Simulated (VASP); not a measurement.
Set up this calculation in VASP 6.6.1, as the native input.

* Task: relaxation of cell and atoms
* Functional: PBEsol
* Potentials or basis: VASP PAW PBE potentials, release 64 (Pt, S)
* Cutoff: 600 eV
* k mesh: 4 × 4 × 2
* Occupations: gaussian, width 0.02 eV
* Spin: no spin polarisation
* Further INCAR settings: ALGO = Normal; EDIFF = 1e-07; IBRION = 2; EDIFFG = -0.005; NSW = 90; ISIF = 3

The structure of PtS lies in POSCAR:

```
PtS
1.0
    3.4944617300      0.0000000000      0.0000000000
    0.0000000000      3.4944617300      0.0000000000
    0.0000000000      0.0000000000      6.1162938900
Pt S
2 2
Direct
    0.5000000000      0.0000000000      0.5000000000
    0.0000000000      0.5000000000      0.0000000000
    0.0000000000      0.0000000000      0.7500000000
    0.0000000000      0.0000000000      0.2500000000
```

The cell comes from a database or a generator and needn't be the stable form of this composition.

The input as run:

INCAR

```
SYSTEM = PtS
  PREC = Accurate
  ENCUT = 600
  EDIFF = 1E-7
  ISMEAR = 0
  SIGMA = 0.02
  LREAL = .False.
  LASPH = .True.
  NELM = 60
  ALGO = Normal
  ISIF = 3
  LWAVE = .False.
  LCHARG = .False.
  GGA = PS
  IBRION = 2
  NSW = 90
  EDIFFG = -0.005
```

KPOINTS

```
regular mesh
0
Gamma
  4 4 2
  0 0 0
```

Potentials or basis: VASP PAW PBE potentials, release 64 (Pt, S).

Run with:

```sh
$ cat potpaw_PBE.64/Pt/POTCAR potpaw_PBE.64/S/POTCAR > POTCAR
$ mpirun -np 1 vasp_std > vasp.out
```

It gave:

The relaxed volume is 18.44 Å³/atom, the relaxed cell is a = 3.492 Å, b = 3.492 Å, c = 6.048 Å, α = 90.00°, β = 90.00°, γ = 90.00° and the space group after relaxing (to 0.05 Å) is P4_2/mmc (No. 131). The energy gained by relaxing is 2.6 meV/atom, the ionic steps are 9 and the pressure after relaxing is 0.0 GPa. The band gap on the k mesh is 0.46 eV, direct.

Caveat: the k mesh is coarse (spacing up to 0.51 Å⁻¹), so the values aren't converged; the PAW data sets were made with another functional, which shifts forces and pressure a little; spin-orbit coupling is left out, which moves the levels of the heavy elements.

Run time: 69 s on 1 thread of Intel(R) Xeon(R) Platinum 8488C (Sapphire Rapids) (shared host), peak memory 0.2 GiB.
